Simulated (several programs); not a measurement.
A 6-atom cell of PbIF from a published structure, relaxed with r2SCAN+rVV10 in the unnamed code, was computed with several methods. The symmetry is P4/nmm (No. 129, tetragonal); a = 4.211 Å, c = 8.893 Å in the conventional setting, 26.29 Å³ an atom. Pb is surrounded by 4 F at 2.55 Å and 4 I at 3.36 Å; I is surrounded by 4 Pb at 3.36 Å; F is surrounded by 4 Pb at 2.55 Å. Computed at 0 K without zero-point motion; spin polarisation is off.

```xyz
6
Lattice="4.2113 0.0000 0.0000 0.0000 4.2113 0.0000 0.0000 0.0000 8.8930" Properties=species:S:1:pos:R:3 pbc="T T T"
Pb    2.1057    0.0000    1.4304
Pb    0.0000    2.1057    7.4625
I     2.1057    0.0000    5.9164
I     0.0000    2.1057    2.9766
F     0.0000    0.0000    0.0000
F     2.1057    2.1057    0.0000
```

Gaps and times are for a single point on this cell; volume and bulk modulus come from each method's own relaxation or energy curve at fixed shape, which is too stiff where a cell has free coordinates or axes. Times are rough, from shared hosts (AMD EPYC 7R13 Processor; Arm Neoverse V2; NVIDIA H100 80GB HBM3), and each method has its own mesh and cell size. A double dagger marks a value from a curve with shape and coordinates held. A star marks a curve whose lowest point is an end point. PM6 (MOPAC), PM7 (MOPAC), GFN1-xTB (tblite), GFN2-xTB (tblite) treat a cluster of cells at its zone centre, which samples few k points: where these miss a band edge, the gap comes out too large for that reason alone. Gaps from k meshes are read at a limited set of points (mesh, symmetry points, PBE's band edges), so each method's own least gap may be somewhat smaller. xTB and the PM methods were fitted mostly to molecules, and can miss a solid's gap by electronvolts. Minimal bases can be far off for gaps. Times of the plane-wave rungs are withheld (a dash), since they come from other jobs, hosts and meshes; the meshes of hybrids and Hartree-Fock don't converge their gaps to the digits shown. Curves at held shape can't give the bulk modulus of a layered or molecular crystal, so none is listed. GLLB-SC's gap includes the derivative discontinuity. d marks a direct gap, i an indirect one (no mark: not told apart), a dash a value that wasn't computed or didn't pass its checks.

```
                          method              kind  gap (eV)  own volume (Å³/atom)  bulk modulus (GPa)  atoms computed  processor time
                      PBE-D3(BJ)         semilocal         –                 26.44                   –               6               –
                    r2SCAN+rVV10         semilocal         –                 26.29                   –               6               –
                          PBE-D4         semilocal         –                 26.41                   –               6               –
               GFN1-xTB (tblite)     tight binding      2.48                24.38‡                   –         cluster               –
               GFN2-xTB (tblite)     tight binding      4.83                27.77‡                   –         cluster               –
                     PM7 (MOPAC)    semi-empirical      7.48                     –                   –         cluster               –
                     PM6 (MOPAC)    semi-empirical      5.36                     –                   –         cluster               –
light PBE (260 eV, its own mesh)  light plane-wave    1.72 d                     –                   –               6           1.9 s
                             LDA         semilocal    1.61 d                     –                   –               6               –
                  PBE/SZV (CP2K)       small basis    1.67 d               28.71*‡                   –               6               –
                             PBE         semilocal    1.81 d                     –                   –               6               –
                         PBE+SOC         semilocal    1.46 d                     –                   –               6               –
                 PBE/DZVP (CP2K)       small basis    1.73 d                27.80‡                   –               6               –
                          r2SCAN         semilocal    2.18 d                     –                   –               6               –
                  GLLB-SC (GPAW)   model potential      3.36                     –                   –               6               –
                            PBE0            hybrid    3.28 d                     –                   –               6               –
                           HSE06            hybrid    2.62 d                     –                   –               6               –
                         r2SCANh            hybrid    2.70 d                     –                   –               6               –
                        DDH-PBE0            hybrid    2.79 d                     –                   –               6               –
```

**Question.** How far from the measured values lie the methods that can be set against them?

**Answer.**
- Volume, measured 26.33 Å³ an atom: PBE-D3(BJ) +0.4 %, r2SCAN+rVV10 -0.2 %, PBE-D4 +0.3 %.
The calculations are for a static lattice; samples hold vibrations, temperature and, in optical gaps, excitons. A measured value is shown where most reports agree with it, and only for the quantities listed. Sources: 26.33 Å³ an atom (293 K; Crystallography Open Database).

Only the rows marked +SOC include spin-orbit coupling.
